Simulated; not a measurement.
The system is HfPd.

```
Hf Pd
1.0
     3.30558    0.00000    0.00000
     0.00000    3.30558    0.00000
     0.00000    0.00000    3.30558
Hf Pd
1 1
Cartesian
  0.0000 0.0000 0.0000
  1.6528 1.6528 1.6528
```

The cell comes from a database or a generator and needn't be the stable form of this composition.

Base run:

- Program: an electronic-structure code
- Functional: RPBE
- Potentials or basis: all-electron LAPW, scalar-relativistic
- Cutoff: 255 eV (chosen from the basis error)
- Basis error allowed: 0.001 eV/atom
- k mesh: 8 × 8 × 8
- Occupations: fermi-dirac, width 0.05 eV
- Spin: no spin polarisation

Its results: pressure 7.4 GPa.

Problem. After a change of settings the same cell gave: pressure 6.4 GPa. Which change was it?
A. functional from RPBE to PBE; occupations from fermi-dirac, width 0.05 eV to gaussian, width 0.028 eV
B. functional from RPBE to LDA
C. functional from RPBE to revPBE

Solution. C.

Time and hardware: 11 timed runs behind this (inputs of 2 atoms) took 9.6 to 17 s of wall time each (median 12 s), on one thread of Intel Xeon 6975P-C (Granite Rapids) or Intel Xeon Platinum 8488C (Sapphire Rapids). The hosts were shared, and the program was a development build.
